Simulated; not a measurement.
The system is CrAgS2.

```
CELL_PARAMETERS angstrom
1.74870 1.00961 6.82700
-1.74870 1.00961 6.82700
0.00000 -2.01922 6.82700
ATOMIC_POSITIONS crystal
Ag 0.84400 0.84400 0.84400
Cr 0.00000 0.00000 0.00000
S 0.26590 0.26590 0.26590
S 0.72870 0.72870 0.72870
```

Base run:

```yaml
Program: an electronic-structure code
Functional: PBE
Potentials_or_basis: built-in PAW
Cutoff: 800 eV
Density_cutoff: 3200 eV
k_mesh: 9 × 9 × 9
Occupations: fermi-dirac, width 0.05 eV
Spin: collinear spin, ferromagnetic start
Starting_moments: "[0.0, 3.0, 0.0, 0.0] μB"
```

Its results: band gap on the k mesh 0.75 eV, indirect (least direct gap 0.90 eV); pressure 1.1 GPa; net moment 3.00 μB per cell; site moments Ag +0.01; Cr +2.66; S -0.02, -0.06 μB; largest force 0.544 eV/Å.

Task: The run is repeated on the same cell with these changes: cutoff from 800 eV to 420 eV (not typed: the program's choice for these potentials); hubbard terms from none to Ag d U = 6.2 eV, Cr d U = 6.2 eV; hubbard projectors from none to ortho-atomic (the default). What comes out?

Result: Band gap on the k mesh 0.44 eV, indirect (least direct gap 1.00 eV); pressure 7.8 GPa; net moment 3.00 μB per cell; site moments Ag -0.02; Cr +3.14; S -0.20, -0.25 μB; largest force 0.520 eV/Å.

Caveats: a cell with one magnetic atom can't hold antiferromagnetic order, which such compounds often take; odd divisions of the mesh miss points on the zone boundary, where band edges often lie, so the gap on the mesh can be too wide (some runs); the magnetic or orbital state may not be the lowest (some runs).

Wall-clock times with 4 atoms in the input: PBE single point, 50 s; PBE+U band structure, 60 s. They ran on 2 threads of Arm Neoverse V2. Launch command: `dft run input.yaml --threads 2 --pin off --max-ram 5120MiB --backend cpu --events-out ev --progress --plain --runs-dir out`. This isn't a like-for-like benchmark. The hosts were shared, so the times are rough. The program was a development build.
